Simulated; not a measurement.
A calculation with the unnamed code. Plane-wave DFT: an element X is put into a periodic supercell of the crystal below and the atoms relax. X is one of the candidates, and is told by the neutral defect's formation energy over the elements (uncorrected), its moments where the run had spin, and its relaxed neighbours, eight at most.

```
cell
1.0
     5.1609    0.0000   -0.0053
     0.0000    5.2121    0.0000
    -0.8931    0.0000    5.2769
Hf O
4 8
Direct
  0.2757 0.4571 0.7084
  0.7243 0.9571 0.7916
  0.7243 0.5429 0.2916
  0.2757 0.0429 0.2084
  0.4492 0.7428 0.9766
  0.5508 0.2428 0.5234
  0.5508 0.2572 0.0234
  0.4492 0.7572 0.4766
  0.0671 0.3286 0.3484
  0.9329 0.8286 0.1516
  0.9329 0.6714 0.6516
  0.0671 0.1714 0.8484
```

| quantity | value |
| --- | --- |
| host atoms in supercell | 24 |
| functional | PBE |
| wave cutoff | 420 eV |
| k mesh | 2, 2, 2 |
| k shift | 0.5, 0.5, 0.5 mesh steps |
| gaussian smearing | 0.02 eV |
| start displacement | 0 angstrom |
| electrons started on | no chosen atoms |
| candidate elements | S, Ca, Cu, Se, Sr, Nb |
| found formation energy | 3.367 eV |
| found moment change of cell | 1 muB |
| found absolute moment of cell | 1.09 muB |
| found largest move from host sites | 0.057 angstrom |
| found added atom moment | 0.43 muB |

```csv
supercell vector,supercell times a (host cell vectors),supercell times b (host cell vectors),supercell times c (host cell vectors)
A,1,0,1
B,-1,1,0
C,-1,-1,0
```

```json
{"change element": "X", "change kind": "on Hf", "change place a (host cell vectors)": "-0.7243", "change place b (host cell vectors)": "0.4571", "change place c (host cell vectors)": "0.7084"}
```

```
found neighbour element  found neighbour distance (angstrom)
                      O                                2.004
                      O                                2.053
                      O                                2.084
                      O                                2.156
                      O                                2.178
                      O                                2.257
                      O                                2.297
```

Task: Which element is X?

Result: Nb.

Caveats: the supercell is small.

Time and hardware: 6 timed runs behind this took 3.4 s to 4 min of wall time each (median 33 s), on 8 threads of Arm Neoverse V1. Among them: PBE single point (24 atoms), 3.4 s; PBE cell relaxation (2 runs, 12 atoms), 32 to 34 s each; PBE relaxation (24 atoms), 86 s; PBE phonon run, 4 min. Launch command: `dft run input.yaml --threads 8 --pin off --max-ram 16384MiB --backend cpu --events-out ev --progress --plain --runs-dir out`. The times give a sense of scale, and aren't a controlled comparison. The machines were shared with other jobs. The program was a development build.
